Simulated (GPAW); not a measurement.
HfC:

```xyz
4
Lattice="3.3429 0.0000 0.0000 -1.6714 2.8950 0.0000 0.0000 0.0000 5.2027" Properties=species:S:1:pos:R:3 pbc="T T T"
Hf    0.0000    1.9300    1.3007
Hf    1.6714    0.9650    3.9020
C     0.0000    0.0000    2.6014
C     0.0000    0.0000    0.0000
```

The cell comes from a database or a generator and needn't be the stable form of this composition.

| Quantity | Value |
| --- | --- |
| Program | GPAW 26.7.0 |
| Task | relaxation of cell and atoms |
| Functional | PBEsol |
| Dispersion | D4 |
| Potentials or basis | PAW data sets generated in the run's folder for this functional |
| Cutoff | 800 eV |
| Basis | pw |
| k mesh | 6 × 6 × 4 |
| Occupations | fermi-dirac, width 0.05 eV |
| Spin | no spin polarisation |

At the start: pressure -8.2 GPa; volume 12.59 Å³/atom.

Q: How do energy, volume and symmetry change on relaxing?

A: Over 7 steps the energy falls by 13.1 meV/atom and the volume is 12.17 Å³/atom (-3.3 %); space group P6_3/mmc (No. 194, to 0.05 Å).

Step by step:
| step | energy change (eV) | largest force (eV/Å) | pressure (GPa) | volume (Å³) |
| --- | --- | --- | --- | --- |
| 1 | 0.0000 | 0.0000 | -8.16 | 50.35 |
| 2 | -0.0169 | 0.0000 | -6.60 | 50.01 |
| 3 | -0.0486 | 0.0000 | 0.67 | 48.55 |
| 4 | -0.0492 | 0.0000 | 0.40 | 48.60 |
| 5 | -0.0518 | 0.0001 | -0.45 | 48.77 |
| 6 | -0.0523 | 0.0000 | -0.32 | 48.75 |
| 7 | -0.0523 | 0.0000 | -0.06 | 48.70 |

Final structure:
```
CELL_PARAMETERS angstrom
3.28536 0.00000 0.00000
-1.64268 2.84521 0.00000
0.00000 0.00000 5.20960
ATOMIC_POSITIONS crystal
Hf 0.33333 0.66667 0.25000
Hf 0.66667 0.33333 0.75000
C 0.00000 0.00000 0.50000
C 0.00000 0.00000 0.00000
```

Caveat: the k mesh is coarse (spacing up to 0.36 Å⁻¹), so the values aren't converged; the real-space grid changes only in steps as the cell moves; pairwise dispersion overbinds metals, which lowers pressure and volume.

Cost: the PBEsol+D4 cell relaxation behind this (4 atoms in its input) took 7.9 min on one thread of Arm Neoverse V1. The host was shared, so the time is rough.
